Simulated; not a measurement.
MgH8C2S2N2O4: field gradients at two levels of theory

Cell: a Materials Project structure (computed, not necessarily an observed phase), taken as it stands.

Space group P2_1/c (No. 14); a = 7.9792, b = 9.0925, c = 7.5930 Å, β = 115.31°.

```csv
site,Wyckoff,site symmetry,x,y,z
Mg,2a,-1,0.0000,0.0000,0.0000
H3,4e,1,0.7538,0.9424,0.1554
H5,4e,1,0.7915,0.5375,0.1075
H8,4e,1,0.3252,0.1205,0.0549
H9,4e,1,0.1241,0.1942,0.3200
C,4e,1,0.2690,0.7092,0.1408
S,4e,1,0.3965,0.5606,0.1892
N,4e,1,0.1765,0.8161,0.1028
O31,4e,1,0.7918,0.6138,0.5659
O32,4e,1,0.8848,0.5904,0.2204
```

One atom of each set is listed.

First run. Method: Kohn–Sham DFT, PBE, plane waves and PAW, scalar-relativistic, 420 eV cutoff, Γ-centred 4×3×4 k-points, Fermi–Dirac smearing 0.02 eV.

```csv
site,V_zz (10²¹ V/m²),η
Mg,-1.18,0.99
H3,3.25,0.11
H5,3.51,0.14
H8,3.38,0.11
H9,3.47,0.14
C,-2.92,0.03
S,21.3,0.08
N,-3.57,0.15
O31,-13.03,0.79
O32,-14.95,0.68
```

Second run. The same atoms and settings, except that the functional is r2SCAN and the cutoff is 500 eV.

(1) What does the second run give?

## Answers

(1) 

| site | V_zz | η | change of V_zz |
| --- | --- | --- | --- |
| Mg | 1.20 | 0.97 | – |
| H3 | 3.16 | 0.12 | -0.09 |
| H5 | 3.42 | 0.15 | -0.09 |
| H8 | 3.29 | 0.11 | -0.09 |
| H9 | 3.38 | 0.15 | -0.09 |
| C | -3.29 | 0.03 | -0.37 |
| S | 21.7 | 0.07 | +0.41 |
| N | -3.64 | 0.14 | -0.07 |
| O31 | -13.49 | 0.78 | -0.46 |
| O32 | -15.24 | 0.68 | -0.29 |

The largest change of V_zz along a kept axis is on O31, from -13.03 to -13.49. In per cent, |V_zz| changes by -3 on H, +13 on C, +2 on S, +2 on N, +2 to +4 on O (all sites that start above 0.5, bar those whose gradient vanishes or changes sign or whose main axis turns by over 40°). On Mg the largest principal value lies along another axis in the second run, so the two V_zz can't be compared directly.

The lattice is static: at room temperature water may turn and average the couplings of its hydrogen.
For the first run: The largest force is 0.6 eV/Å, so the atoms aren't at the calculated equilibrium and relaxing them would move these values.
For the second run: The largest force is 1.1 eV/Å, so the atoms aren't at the calculated equilibrium and relaxing them would move these values.

Of two timed runs behind this (inputs of 38 atoms), the shorter needed 77 s of wall time and the longer 2 min, on one thread of AMD EPYC 9R14 (Zen 4). Launch command: `dft run input.yaml --threads 1 --pin off --max-ram 2560MiB --backend cpu --events-out ev --progress --plain --runs-dir out`. The hosts were shared, so the times are rough. The program was a development build.
